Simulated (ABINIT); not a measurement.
# SiRu (Pm-3m) in ABINIT: reference runs, part 2 of 2

ABINIT 10.8.3 (patched build). Earlier steps stand in the parts before.

## 3. Single point, PBE (atoms moved at random, drawn with an rms of 0.05 Å)

run.abi

```
# Pseudopotentials
pp_dirpath "./"
pseudos "Ru.GGA_PBE-JTH.xml, Si.GGA_PBE-JTH.xml"

# Structure
acell 2.91612407 2.91612407 2.91612407 Angstrom
rprim
     1.0000000000     0.0000000000     0.0000000000
     0.0000000000     1.0000000000     0.0000000000
     0.0000000000     0.0000000000     1.0000000000
ntypat 2
znucl 44 14
natom 2
typat 1 2
xcart
    -0.0197188310    -0.0371135110    -0.0219030079
     1.4469428539     1.4951522170     1.4864679996 Angstrom
chkprim 0
chksymtnons 0
tolsym 1.0e-6

# Plane-wave basis
ecut 15.0
pawecutdg 30.0

# k points
kptopt 1
ngkpt 9 9 9
nshiftk 1
shiftk 0.0 0.0 0.0

# Exchange and correlation
ixc 11

# Bands and occupations
nband 14
occopt 3
tsmear 0.05 eV

# SCF cycle
nstep 100
tolvrs 1.0e-9

# Output
iomode 3
prtwf 0
prteig 0
prtebands 0
enunit 2
prtden 1
prtvha 1
prtvclmb 1
prtpot 1
```

Potentials or basis: JTH PAW PBE v2.0.

On the command line:

```console
> abinit run.abi > log 2>&1
```

run.abo:

```text
.Version 10.8.3 of ABINIT
 Symmetries : space group P1 (#  1); Bravais aP (primitive triclinic)
================================================================================
 Values of the parameters that define the memory need of the present run
     intxc =       0    ionmov =       0      iscf =      17    lmnmax =      18
     lnmax =       6     mgfft =      20  mpssoang =       3    mqgrid =    3001
     natom =       2  nloc_mem =       2    nspden =       1   nspinor =       1
    nsppol =       1      nsym =       1    n1xccc =       1    ntypat =       2
    occopt =       3   xclevel =       2
       mpw =         474          nfft =        8000          nkpt =         365
 PAW method is used; the additional fine FFT grid is defined by:
   mgfftf=        30    nfftf =     27000
================================================================================
================================================================================

--------------------------------------------------------------------------------
------------- Echo of variables that govern the present computation ------------
--------------------------------------------------------------------------------
 -outvars: echo values of preprocessed input variables --------
            acell      5.5106758415E+00  5.5106758415E+00  5.5106758415E+00 Bohr
              amu      1.01070000E+02  2.80855000E+01
          chkprim           0
      chksymtnons           0
             ecut      1.50000000E+01 Hartree
           enunit           2
                       outvar_i_n : Printing only first  50 k-points.
              ixc          11
                       outvar_i_n : Printing only first  50 k-points.
[... 242 lines left out ...]
psp_core            :  4.40899628975137E+00
xc_dc               : -1.97708299474157E+01
PAW spherical_terms :  1.63014835276438E+00
internal            : -9.97237574158257E+01
'-kT*entropy'       : -1.32795603787137E-04
total_energy_dc     : -9.97238902114295E+01
total_energy_dc_eV  : -2.71362529449501E+03
...

--- !EnergyTermsWithPAWCore
iteration_state     : {dtset: 1, }
comment             : 'Components of total free energy, including PAW core contributions'
Total energy        : -4.82117068714769E+03
Total energy DC     : -4.82117068929895E+03
Total energy (eV)   : -1.31190737725777E+05
Total energy DC (eV): -1.31190737784316E+05
...

 Cartesian components of stress tensor (hartree/bohr^3)
  sigma(1 1)= -2.23187147E-04  sigma(3 2)= -3.40157029E-05
  sigma(2 2)= -2.16811884E-04  sigma(3 1)= -4.52281222E-06
  sigma(3 3)= -2.20381263E-04  sigma(2 1)= -5.92364181E-06

-Cartesian components of stress tensor (GPa)         [Pressure=  6.4764E+00 GPa]
- sigma(1 1)= -6.56639256E+00  sigma(3 2)= -1.00077653E+00
- sigma(2 2)= -6.37882584E+00  sigma(3 1)= -1.33065730E-01
- sigma(3 3)= -6.48384062E+00  sigma(2 1)= -1.74279559E-01

== END DATASET(S) ==============================================================
================================================================================

 -outvars: echo values of variables after computation  --------
            acell      5.5106758415E+00  5.5106758415E+00  5.5106758415E+00 Bohr
           etotal     -9.9723890211E+01
            fcart      7.6000932411E-04  7.2837644192E-03  4.9074337517E-03
                      -7.6000932411E-04 -7.2837644192E-03 -4.9074337517E-03
           strten     -2.2318714658E-04 -2.1681188354E-04 -2.2038126339E-04
                      -3.4015702874E-05 -4.5228122178E-06 -5.9236418084E-06
           xangst     -1.9718831000E-02 -3.7113511000E-02 -2.1903007900E-02
                       1.4469428539E+00  1.4951522170E+00  1.4864679996E+00
             xred     -6.7620000133E-03 -1.2726999987E-02 -7.5110000035E-03
                       4.9618699999E-01  5.1271899998E-01  5.0974100001E-01
 Calculation completed.
```

Results:

- Free energy: -2713.6253 eV
- Pressure: 6.5 GPa
- Largest force: 0.453 eV/Å
- Band gap on the k mesh: none (metal or under the smearing width)
- Valence electrons inside the program's atomic spheres: Ru 13.89; Si 1.55

Forces in eV/Å, atoms in the order of the input:
```
Ru   0.039  0.375  0.252
Si  -0.039 -0.375 -0.252
```

Levels at points of the mesh, in eV from the Fermi level:
```tsv
k point	band 7	band 8	band 9	band 10	band 11	band 12	band 13	band 14
(0.00, 0.00, 0.00)	-5.26	-1.04	-1.02	-1.00	2.58	2.58	2.60	9.42
```
